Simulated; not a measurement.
Debugging a convergence test of the k-point mesh of Rb, space group Im-3m (unnamed code through its Python package).

The script, `rb_kconv.py`:
```python
"""k-point test for Rb."""

import logging
import sys

import dft as az

logging.basicConfig(stream=sys.stdout, format="[%(levelname)s] %(message)s")
log = logging.getLogger("rb")
log.setLevel(logging.INFO)


def main() -> None:
    structure = (
        az.Lattice.bcc(5.605)
        .space_group(229)
        .atom("Rb", (0.0, 0.0, 0.0))
        .primitive()
    )

    model = (
        structure.calculation()
        .functional("pbe")
        .pseudopotentials("paw")
        .basis(35)
        .occupations("Marzari-Vanderbilt", width=0.1)
        .scf(max_iterations=75)
        .forces()
        .stress()
    )

    rows = []
    for value in [(2, 2, 2), (3, 3, 3), (4, 4, 4), (5, 5, 5), (6, 6, 6), (7, 7, 7)]:
        rep = model.kpoints(*value).run(threads=1).report
        rows.append((value, rep["free_energy_ev"] / len(rep["lattice"]["sites"]), rep["n_iterations"], sum(rep["stress_gpa"][i][i] for i in range(3)) / 3, max(abs(f) for row in rep["forces_ev_ang"] for f in row), rep["n_kpoints"]))

    log.info("        mesh   F/atom (eV)    iterations       P (GPa)  max component (eV/A)      k-points")
    for row in rows:
        log.info(f"{str(row[0]):>12s}  {row[1]:12.5f}  {row[2]:12d}  {row[3]:12.3f}  {row[4]:20.4f}  {row[5]:12d}")

    # the last row is the reference
    for row in rows[:-1]:
        shift = 1000 * (row[1] - rows[-1][1])
        log.info(f"{row[0]}: {shift:+.2f} meV/atom" + ("  (within 1 meV)" if abs(shift) < 1 else ""))


if __name__ == "__main__":
    main()
```

`python rb_kconv.py` gives:
```text
DeckWarning: basis.ecutwfc = 35 eV is below the records' recommended 420 eV, and the density's cutoff is lower with it unless basis.ecutrho_ratio is high enough to keep the records' density cutoff: compare with a run at a higher cutoff
[INFO]         mesh   F/atom (eV)    iterations       P (GPa)  max component (eV/A)      k-points
[INFO]    (2, 2, 2)   -3182.97162             7         1.085                0.0000             3
[INFO]    (3, 3, 3)   -3182.09713             7        -3.724                0.0000             4
[INFO]    (4, 4, 4)   -3185.89928             8        -4.240                0.0000             8
[INFO]    (5, 5, 5)   -3186.79382             7        -1.549                0.0000            10
[INFO]    (6, 6, 6)   -3184.99820             7        -3.416                0.0000            16
[INFO]    (7, 7, 7)   -3186.16141             6        -5.048                0.0000            20
[INFO] (2, 2, 2): +3189.79 meV/atom
[INFO] (3, 3, 3): +4064.28 meV/atom
[INFO] (4, 4, 4): +262.13 meV/atom
[INFO] (5, 5, 5): -632.41 meV/atom
[INFO] (6, 6, 6): +1163.21 meV/atom
```
(Warnings from the package without file and line.)

No error stopped it. What is wrong with the input all the same?

The fault: a cutoff meant in rydberg is read as eV, so the basis is far too small. Mended:

```diff
--- before
+++ after
@@ -24,3 +24,3 @@
         .pseudopotentials("paw")
-        .basis(35)
+        .basis(470)
         .occupations("Marzari-Vanderbilt", width=0.1)
```

With that change:

Running `python rb_kconv.py` prints:
```text
[INFO]         mesh   F/atom (eV)    iterations       P (GPa)  max component (eV/A)      k-points
[INFO]    (2, 2, 2)   -3266.96047             6        -0.133                0.0000             3
[INFO]    (3, 3, 3)   -3267.43627             4        -0.001                0.0000             4
[INFO]    (4, 4, 4)   -3267.28522             4         0.189                0.0000             8
[INFO]    (5, 5, 5)   -3267.35176             4         0.086                0.0000            10
[INFO]    (6, 6, 6)   -3267.33187             4         0.123                0.0000            16
[INFO]    (7, 7, 7)   -3267.35014             4         0.091                0.0000            20
[INFO] (2, 2, 2): +389.67 meV/atom
[INFO] (3, 3, 3): -86.13 meV/atom
[INFO] (4, 4, 4): +64.92 meV/atom
[INFO] (5, 5, 5): -1.61 meV/atom
[INFO] (6, 6, 6): +18.27 meV/atom
```

Reading the output:
- Forces vanish by symmetry here and test nothing.
- Of the deposited cell: the entry's cell lengths or inner coordinates differ somewhat from later room-temperature determinations.
- Pressure is positive in compression.
- Shifts are counted from the finest mesh, which is itself no proven limit.
- Hardware and time: 3.6 s on 1 thread of Arm Neoverse V2 (shared host), peak memory 0.36 GiB.
